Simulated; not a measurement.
**ZrPt: energy and pressure over a range of volumes**

The task here is to estimate one member of a computed series from the others.

Program: an electronic-structure code. Level of theory: DFT PBE, scalar-relativistic. These are calculated values, not measurements.

### The structure to begin with

It takes space group Pm-3m (No. 221, cubic). Conventional cell: a = 3.310 Å, b = 3.310 Å, c = 3.310 Å, α = 90.00°, β = 90.00°, γ = 90.00°. Around Zr (site symmetry m-3m) lie 8 Pt at 2.87 Å. Pt (site symmetry m-3m) is surrounded by 8 Zr at 2.87 Å.

Structure file:

```
CELL_PARAMETERS angstrom
3.31000 0.00000 0.00000
0.00000 3.31000 0.00000
0.00000 0.00000 3.31000
ATOMIC_POSITIONS crystal
Zr 0.50000 0.50000 0.50000
Pt 0.00000 0.00000 0.00000
```

The cell comes from a crystallographic database entry that wasn't checked; take it as a given geometry, which may be far from equilibrium.

Atoms are numbered in the order of the input: Zr1, Pt2.

Set-up of the first run:

input.yaml

```yaml
crystal:
  lattice:
    - [3.2652647864, 0.0, 0.0]
    - [0.0, 3.2652647864, 0.0]
    - [0.0, 0.0, 3.2652647864]
  atoms:
    - { symbol: Zr, position: [0.5, 0.5, 0.5] }
    - { symbol: Pt, position: [0.0, 0.0, 0.0] }
kpoints:
  mp_grid: { grid: [11, 11, 11] }
scf:
  occupations: { method: fermi_dirac, width: 0.08 }
hamiltonian:
  xc: pbe
  pseudopotentials: { kind: all_electron, lapw: { basis_error: 0.00025 } }
output:
  forces: true
  stress: true
  eigenvalues: true
```

The run is started by

```
$ dft run input.yaml --threads 1 --pin off --max-ram 2048MiB --backend cpu --events-out ev --progress --plain --runs-dir out
```

Steps of the session up to this table: Volume × 0.96, LAPW; Volume × 0.96, PAW; Volume × 0.96, crystal datasets; Volume × 0.98, LAPW; Volume × 0.98, PAW; Volume × 1.02, LAPW; Volume × 1.02, PAW; Volume × 1.04, LAPW; Volume × 1.04, PAW; Volume × 1.04, crystal datasets.

One of the session's tables, all rows but one given; the rest of the session is left out.

It belongs to the step «The equation of state». 

| method | volume (Å³/atom) | pressure (GPa) |
| --- | --- | --- |
| LAPW | 17.407 | 16.17 |
| LAPW | 17.770 | 11.57 |
| LAPW | 18.132 | 7.42 |
| LAPW | 18.495 | 3.67 |
| LAPW | 18.858 | 0.29 |
| PAW | 17.407 | 16.17 |
| PAW | 17.770 | 11.57 |
| PAW | 18.132 | 7.41 |
| PAW | 18.495 | 3.67 |
| PAW | 18.858 | 0.29 |
| crystal datasets | 17.407 | ? |
| crystal datasets | 18.132 | 7.42 |
| crystal datasets | 18.858 | 0.30 |

**Question.** Estimate the row for crystal datasets, 17.407.

As computed: pressure (GPa): 16.18. In the column «pressure (GPa)» it is the highest.

Limits of these values: Warnings in the runs' records: gradients without spin orbit, crystal datasets made.

Timing: 13 timed runs behind this (inputs of 2 atoms) took 6 to 67 s of wall time each (median 24 s), on one thread of Intel Xeon Platinum 8175M (Skylake/Cascade Lake). The hosts were shared, so the times are rough. The program was a development build.
